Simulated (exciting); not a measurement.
Input of an exciting sodium run:

File input.xml:

```xml
<input>
  <title>MgSe</title>
  <structure speciespath="./" tshift="false" cartesian="true">
    <crystal scale="1.88972612463">
      <basevect>0.000000000000 2.968927694200 2.968927694200</basevect>
      <basevect>2.968927694200 0.000000000000 2.968927694200</basevect>
      <basevect>2.968927694200 2.968927694200 0.000000000000</basevect>
    </crystal>
    <species speciesfile="Se.xml" rmt="2">
      <atom coord="8.415690338782 8.415690338782 8.415690338782"/>
    </species>
    <species speciesfile="Mg.xml" rmt="2">
      <atom coord="0.000000000000 0.000000000000 0.000000000000"/>
    </species>
  </structure>
  <groundstate do="fromscratch" ngridk="8 8 8" rgkmax="8" gmaxvr="14" lmaxapw="10" lmaxmat="10" lmaxvr="8" stype="Fermi Dirac" swidth="0.00099958" nempty="10" ValenceRelativity="iora*" epsengy="1e-05" epspot="1e-05" maxscl="60" outputlevel="high">
    <libxc exchange="XC_GGA_X_PBE" correlation="XC_GGA_C_PBE"/>
  </groundstate>
  <properties>
    <dos nwdos="300" winddos="-0.8 0.6" inttype="tetra" ngrdos="100" nsmdos="2" lmirep="true"/>
    <DFTD2/>
  </properties>
</input>
```

Potentials or basis: all-electron LAPW+lo, shipped species files, valence relativity iora*.

Command:

```bash
$ OMP_NUM_THREADS=1 exciting_smp
```

Problem. What does it give for the dispersion energy per atom?

Solution. -0.145 eV.

Problem. What does it give for the band gap on the k mesh?

Solution. 2.67 eV, direct.

States per cell in windows of 0.5 eV (zero at the valence-band top; states under -8 eV left out):
```csv
from (eV),total,Se1 p,Mg2 s,Mg2 p,Se1 d,Se1 s,Mg2 d
-8.0,0.00,0.00,0.00,0.00,0.00,0.00,0.00
-7.5,0.00,0.00,0.00,0.00,0.00,0.00,0.00
-7.0,0.00,0.00,0.00,0.00,0.00,0.00,0.00
-6.5,0.00,0.00,0.00,0.00,0.00,0.00,0.00
-6.0,0.00,0.00,0.00,0.00,0.00,0.00,0.00
-5.5,0.00,0.00,0.00,0.00,0.00,0.00,0.00
-5.0,0.00,0.00,0.00,0.00,0.00,0.00,0.00
-4.5,0.00,0.00,0.00,0.00,0.00,0.00,0.00
-4.0,0.00,0.00,0.00,0.00,0.00,0.00,0.00
-3.5,0.11,0.03,0.01,0.00,0.00,0.00,0.00
-3.0,1.17,0.31,0.08,0.01,0.00,0.01,0.00
-2.5,0.53,0.15,0.03,0.01,0.00,0.01,0.00
-2.0,0.64,0.20,0.01,0.02,0.00,0.01,0.00
-1.5,1.06,0.38,0.01,0.03,0.00,0.00,0.00
-1.0,1.52,0.59,0.01,0.04,0.00,0.00,0.01
-0.5,0.94,0.40,0.00,0.02,0.00,0.00,0.01
0.0,0.05,0.02,0.00,0.00,0.00,0.00,0.00
0.5,0.00,0.00,0.00,0.00,0.00,0.00,0.00
1.0,0.00,0.00,0.00,0.00,0.00,0.00,0.00
1.5,0.00,0.00,0.00,0.00,0.00,0.00,0.00
2.0,0.00,0.00,0.00,0.00,0.00,0.00,0.00
2.5,0.00,0.00,0.00,0.00,0.00,0.00,0.00
3.0,0.02,0.00,0.00,0.00,0.00,0.00,0.00
3.5,0.12,0.01,0.00,0.00,0.00,0.01,0.00
4.0,0.35,0.02,0.02,0.01,0.01,0.02,0.00
4.5,0.78,0.05,0.05,0.03,0.02,0.04,0.01
5.0,0.77,0.05,0.05,0.02,0.02,0.03,0.01
5.5,0.40,0.03,0.04,0.01,0.02,0.01,0.01
6.0,0.95,0.08,0.07,0.03,0.03,0.01,0.01
6.5,0.59,0.05,0.03,0.03,0.02,0.01,0.01
7.0,1.02,0.06,0.02,0.07,0.05,0.01,0.01
7.5,0.95,0.07,0.02,0.07,0.05,0.01,0.01
```

Caveat: the dispersion energy is computed afterwards and isn't part of the total energy; the tetrahedron DOS on this energy grid can lose part of the weight of narrow d or f bands.

The exciting run behind this (2 atoms in its input) needed 4.3 min on one thread of Arm Neoverse N1. The host was shared, so the time is rough.
